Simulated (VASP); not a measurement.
Here is a VASP 6.6.1 calculation.

File INCAR:

```
SYSTEM = CuI
PREC = Accurate
ENCUT = 520
EDIFF = 1E-6
ISMEAR = 0
SIGMA = 0.02
LREAL = .False.
LASPH = .True.
NELM = 100
ALGO = Normal
ISIF = 2
LWAVE = .False.
LCHARG = .False.
LMAXMIX = 4
METAGGA = R2SCAN
LMIXTAU = .True.
NBANDS = 26
```

File KPOINTS:

```
regular mesh
0
Gamma
  8 8 4
  0 0 0
```

Contents of POSCAR:

```
CuI
1.0
    4.3100000000      0.0000000000      0.0000000000
   -2.1550000000      3.7325694903      0.0000000000
    0.0000000000      0.0000000000      7.0900000000
I Cu
2 2
Direct
    0.6666666667      0.3333333333      0.8850000000
    0.3333333333      0.6666666667      0.3850000000
    0.6666666667      0.3333333333      0.5000000000
    0.3333333333      0.6666666667      0.0000000000
```

File KPOINTS_OPT:

```
path GMKGALHA,LM,KH
15
line-mode
reciprocal
 0.0000000000  0.0000000000  0.0000000000  G
 0.5000000000  0.0000000000  0.0000000000  M

 0.5000000000  0.0000000000  0.0000000000  M
 0.3333333333  0.3333333333  0.0000000000  K

 0.3333333333  0.3333333333  0.0000000000  K
 0.0000000000  0.0000000000  0.0000000000  G

 0.0000000000  0.0000000000  0.0000000000  G
 0.0000000000  0.0000000000  0.5000000000  A

 0.0000000000  0.0000000000  0.5000000000  A
 0.5000000000  0.0000000000  0.5000000000  L

 0.5000000000  0.0000000000  0.5000000000  L
 0.3333333333  0.3333333333  0.5000000000  H

 0.3333333333  0.3333333333  0.5000000000  H
 0.0000000000  0.0000000000  0.5000000000  A

 0.5000000000  0.0000000000  0.5000000000  L
 0.5000000000  0.0000000000  0.0000000000  M

 0.3333333333  0.3333333333  0.0000000000  K
 0.3333333333  0.3333333333  0.5000000000  H
```

Potentials or basis: VASP PAW PBE potentials, release 64 (I, Cu).

The run is started by

```sh
$ cat potpaw_PBE.64/I/POTCAR potpaw_PBE.64/Cu/POTCAR > POTCAR
$ mpirun -np 1 vasp_std > vasp.out
```

Problem. Estimate the band gap on the k mesh.

Solution. 1.59 eV, direct.

Problem. Estimate the pressure.

Solution. -1.5 GPa.

Problem. Estimate the band gap along the path.

Solution. 1.59 eV, direct.

Problem. Predict the largest force.

Solution. 0.140 eV/Å.

Forces in eV/Å, atoms in the order of the input:
```
I    0.000  0.000 -0.140
I    0.000  0.000 -0.140
Cu   0.000  0.000  0.140
Cu   0.000  0.000  0.140
```

Caveat: the PAW data sets were made with another functional, which shifts forces and pressure a little; spin-orbit coupling is left out, which moves the levels of the heavy elements. r2SCAN opens gaps a little over a GGA but as a rule still falls short of measured ones.

Cost: the r2SCAN band structure behind this (4 atoms in its input) took 13 min of wall time on one MPI rank of Intel Xeon Platinum 8259CL (Skylake/Cascade Lake). The host was shared, so the time is rough.
